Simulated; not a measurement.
## ⁸⁵Rb nuclear quadrupole resonance in Rb2MgH4

Cell: a Materials Project structure (computed, not necessarily an observed phase).

Space group Pnma (No. 62); a = 8.2671, b = 6.3978, c = 11.2369 Å.

| site | Wyckoff | site symmetry | x | y | z |
| --- | --- | --- | --- | --- | --- |
| Rb1 | 4c | .m. | 0.1626 | 0.2500 | 0.5849 |
| Rb5 | 4c | .m. | 0.4932 | 0.2500 | 0.3001 |
| Mg | 4c | .m. | 0.2273 | 0.2500 | 0.9197 |
| H13 | 8d | 1 | 0.3047 | 0.4875 | 0.8447 |
| H21 | 4c | .m. | 0.0048 | 0.2500 | 0.9209 |
| H25 | 4c | .m. | 0.8149 | 0.2500 | 0.4277 |

One atom of each set is listed.

Method: Kohn–Sham DFT, r2SCAN, plane waves and PAW, scalar-relativistic, 500 eV cutoff, Γ-centred 4×5×3 k-points, Fermi–Dirac smearing 0.02 eV.

⁸⁵Rb: I = 5/2, Q = 276.0 mb (year-2017 value). Static lattice, zero field.

(1) Predict the zero-field ⁸⁵Rb lines of each site.

(2) And for ⁸⁷Rb (I = 3/2, Q = 133.5 mb) on Rb5?

Results:

(1) For I = 5/2 and η = 0 the lines are 3|C_Q|/20 and twice that; η pulls their ratio below 2. At large η the states mix, and weaker lines appear at sums of the main ones; lines under 5 % of the strongest are left out.

| site | atoms | V_zz (10²¹ V/m²) | C_Q (MHz) | η | line frequencies (MHz) |
| --- | --- | --- | --- | --- | --- |
| Rb1 | 4 | 1.53 | 10.2 | 0.82 | 2.39, 2.78, 5.17 |
| Rb5 | 4 | -2.04 | -13.6 | 0.98 | 3.56, 3.61, 7.17 |

(2) C_Q scales with Q to -6.58 MHz, with lines at 3.78 MHz.

Without spin–orbit coupling (the program notes it for Rb) the gradients can shift by some per cent, and by up to a factor of two, as the program warns.

The run took 3.2 min of wall time (3.2 min of CPU time) and 2.2 GiB at its peak, on 1 thread of Intel Xeon Platinum 8259CL CPU @ 2.50GHz (Skylake/Cascade Lake) (x86_64; 32 cores open to the job, memory cap 2.5 GiB, no GPU), a shared host with a load of 0.7 a core.
